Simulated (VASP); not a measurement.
Crystal: ZrO2.

```xyz
3
Lattice="0.0000 2.5451 2.5451 2.5451 0.0000 2.5451 2.5451 2.5451 0.0000" Properties=species:S:1:pos:R:3 pbc="T T T"
Zr    0.0000    0.0000    0.0000
O     3.8176    3.8176    3.8176
O     1.2725    1.2725    1.2725
```

Measurements of this composition are mostly on another form, of space group No. 14.

| Property | Result |
| --- | --- |
| Program | VASP 6.6.1 |
| Task | single point |
| Functional | PBE |
| Potentials or basis | VASP PAW PBE potentials, release 64 (Zr_sv, O) |
| Cutoff | 520 eV |
| k mesh | 9 × 9 × 9 |
| Occupations | fermi-dirac, width 0.05 eV |
| Spin | no spin polarisation |

On this cell: pressure 4.0 GPa; largest force zero by symmetry; band gap on the k mesh 3.40 eV, indirect (least direct gap 3.88 eV).

The same run follows on a disturbed copy (atoms moved at random, drawn with an rms of 0.05 Å):

```xyz
3
Lattice="0.0000 2.5451 2.5451 2.5451 0.0000 2.5451 2.5451 2.5451 0.0000" Properties=species:S:1:pos:R:3 pbc="T T T"
Zr    0.0372    0.0170   -0.0401
O     3.7909    3.7916    3.8455
O     1.2580    1.2413    1.3113
```

Task: What does the disturbed cell give?

Result: The energy moves by +9.8 meV/atom; pressure 5.2 GPa; largest force 0.570 eV/Å; band gap on the k mesh 3.48 eV, indirect (least direct gap 3.92 eV).

Forces in eV/Å, atoms in the order of the input:
```
Zr  -0.301 -0.259  0.409
O    0.335  0.168 -0.159
O   -0.034  0.091 -0.250
```

Stress tensor (GPa, compression positive):
```
 5.20  0.06 -0.48
 0.06  5.21 -0.94
-0.48 -0.94  5.16
```

Caveats: an odd mesh through Γ misses points on the zone boundary, where band edges often lie.

Of two timed runs behind this (PBE single point; inputs of 3 atoms), the shorter took 44 s of wall time and the longer 5.3 min, on one MPI rank of Intel Xeon Platinum 8375C (Ice Lake). Launch command: `mpirun -np 1 vasp_std > vasp.out`. The hosts were shared with other jobs.
